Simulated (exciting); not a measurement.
AlP: single point with PBE

**Experimental background.**

A printed reference work, data compilation reports, for a bulk crystal of AlP at 4.2 K: band gap 2.505 eV (indirect).

The system is AlP.

```xyz
2
Lattice="0.0000 2.7255 2.7255 2.7255 0.0000 2.7255 2.7255 2.7255 0.0000" Properties=species:S:1:pos:R:3 pbc="T T T"
P     4.0882    4.0882    4.0882
Al    0.0000    0.0000    0.0000
```

* Program: exciting sodium
* Task: single point
* Functional: PBE
* Potentials or basis: all-electron LAPW+lo, shipped species files, valence relativity iora*
* rgkmax: 7.5
* k mesh: 8 × 8 × 8
* Occupations: fermi-dirac, width 0.05 eV
* Spin: no spin polarisation

```json
{
  "Band gap on the k mesh": "1.58 eV, indirect (least direct gap 3.34 eV)",
  "All electrons inside the program's atomic spheres": "P 12.86; Al 10.91 (radii P 2.0, Al 2.0 bohr)"
}
```

Levels at points of the mesh, in eV from the valence-band top:
```csv
k point,band 4,band 5,band 6,band 7,band 8,band 9,band 10,band 11,band 12
"(0.00, 0.00, 0.00)",-11.53,0.00,0.00,0.00,3.34,4.57,4.57,4.57,8.83
"(0.50, 0.00, 0.00)",-9.84,-5.55,-0.77,-0.77,2.83,4.82,4.82,8.29,11.51
"(0.50, 0.50, 0.00)",-9.17,-5.32,-2.11,-2.11,1.58,2.47,11.11,11.11,12.06
```

Wall time 49 s on 1 thread of Arm Neoverse V2, on a shared host, peak memory 0.13 GiB.

A measured gap of AlP is 2.505 eV (indirect; 4.2 K; a printed reference work, data compilation); the calculated 1.58 eV misses it by -0.93 eV. The value is that of PBE on a finite k mesh, which can miss the band edges, without temperature or zero-point motion. Semilocal functionals fall short of measured gaps as a rule.
